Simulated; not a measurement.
# BaTiO3: ideal shear of a crystal plane

These are results of an electronic-structure code, DFT r2SCAN, scalar-relativistic, plane waves, PAW, not measurements. Settings: plane waves to 500 eV, k-mesh 6×6×2 (Γ-centred), Gaussian smearing 0.05 eV. No spin polarisation. Energies are free energies at this smearing, counted from the undisturbed cell; pressure is positive in compression.

The undisturbed cell (relaxed at this level; it needn't be the usual structure):

```
CELL_PARAMETERS angstrom
2.84005 -1.63971 -2.33143
0.00000 3.27941 -2.33143
8.52016 4.91912 6.99430
ATOMIC_POSITIONS crystal
Ba 0.99721 0.99721 0.91883
Ba 0.99721 0.99721 0.25216
Ba 0.99721 0.99721 0.58550
Ti 0.48375 0.48375 0.08998
Ti 0.48375 0.48375 0.42332
Ti 0.48375 0.48375 0.75665
O 0.51025 0.01984 0.08115
O 0.51025 0.01984 0.41448
O 0.51025 0.01984 0.74782
O 0.01984 0.51025 0.08115
O 0.01984 0.51025 0.41448
O 0.01984 0.51025 0.74782
O 0.51025 0.51025 0.24462
O 0.51025 0.51025 0.57795
O 0.51025 0.51025 0.91129
```

The cut lies on the cell's a–b face, a (1 0 1) plane (indices in the standard cell, whose axes needn't be the Cartesian ones shown) of area 16.19 Å², between layers 1.96 Å apart. Vector c is tilted by f times 1·a + 1·b (length 5.701 Å) with the atoms' Cartesian places fixed: one unrelaxed fault a cell. The traction is dγ/du, the slope of γ against the slip u in Å.

| f | γ (mJ/m²) | traction (GPa) |
| --- | --- | --- |
| 0.0000 | 0 | 0.0 |
| 0.0833 | 554 | 22.4 |
| 0.1667 | 1965 | 34.3 |
| 0.2500 | 3563 | 31.9 |
| 0.3333 | 5062 | 32.7 |
| 0.4167 | 6645 | 31.2 |
| 0.5000 | 7663 | 8.3 |
| 0.5833 | 7318 | -21.5 |
| 0.6667 | 5889 | -35.5 |
| 0.7500 | 4099 | -39.7 |
| 0.8333 | 2168 | -39.8 |

**Question.** Read off the first barrier and the stress needed to climb it, and compare with Frenkel's sinusoid.

**Answer.** The traction changes sign between f = 0.500 and 0.583, so by linear interpolation the first maximum lies at f = 0.523, a slip of 2.98 Å, with γ ≈ 7712 mJ/m², which stands in for the unstable fault energy γ_us, and the steepest sampled slope before it is 34.3 GPa. A sinusoid γ = γ_us sin²(πu/λ) with its maximum there has λ = 5.97 Å and a largest slope πγ_us/λ = 40.6 GPa (1 mJ/m² per Å = 0.01 GPa).

**Question.** Is there a metastable fault on this line?

**Answer.** Apart from points where γ returns to about zero, no local minimum shows among the samples, so at this sampling the line offers no fault for a dislocation to split on; a fault can still lie off the line.

The cut is rigid; relaxing the faces lowers these energies and usually the stresses.

Cost: 11 runs of about 7.4 core-minutes in all, on Intel Xeon 6975P-C (Granite Rapids) (shared hosts).